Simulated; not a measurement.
**SrPd3O4, one structure, two calculations**

Cell: a Materials Project structure (computed, not necessarily an observed phase), taken as it stands.

```cif
data_SrPd3O4
_symmetry_space_group_name_H-M 'Pm-3n'
_symmetry_Int_Tables_number 223
_cell_length_a 5.8497
_cell_length_b 5.8497
_cell_length_c 5.8497
_cell_angle_alpha 90.000
_cell_angle_beta 90.000
_cell_angle_gamma 90.000
loop_
_atom_site_label
_atom_site_type_symbol
_atom_site_symmetry_multiplicity
_atom_site_Wyckoff_symbol
_atom_site_fract_x
_atom_site_fract_y
_atom_site_fract_z
Sr Sr 2 a 0.5000 0.5000 0.5000
Pd Pd 6 c 0.7500 0.0000 0.5000
O O 8 e 0.7500 0.2500 0.2500
```

One atom of each set is listed.

First run. Method: Kohn–Sham DFT, PBE, plane waves and PAW, scalar-relativistic, 420 eV cutoff, Γ-centred 4×4×4 k-points, Fermi–Dirac smearing 0.02 eV.

```tsv
site	V_zz (10²¹ V/m²)	η
Pd	-8.71	0.00
O	-14.15	0.00
```

Second run. The same atoms and settings, except that the mesh is 6×6×6 and the Fermi–Dirac smearing is 0.05 eV.

Q: What does the second run give?

A: 

| site | V_zz | η | change of V_zz |
| --- | --- | --- | --- |
| Pd | -8.40 | 0.00 | +0.31 |
| O | -14.17 | 0.00 | -0.02 |

The largest change of V_zz is on Pd, from -8.71 to -8.40. In per cent, |V_zz| changes by -4 on Pd, 0 on O (all sites that start above 2). Sites without a gradient aren't listed.

Without spin–orbit coupling (the program notes it for Pd) the gradients can shift by some per cent, and by up to a factor of two, as the program warns. With these PAW files V_zz is typically within 2 to 3 % of all-electron values, but misses above 10 % occur on Pd. Semilocal functionals make gaps too small and can close them, so the real compound need not be a metal.

Run times: of two timed runs behind this (inputs of 16 atoms), the shorter needed 13 s of wall time and the longer 20 s, on one thread of Intel Xeon 6975P-C (Granite Rapids). Launch command: `dft run input.yaml --threads 1 --pin off --max-ram 2560MiB --backend cpu --events-out ev --progress --plain --runs-dir out`. The hosts were shared with other jobs. The program was a development build.
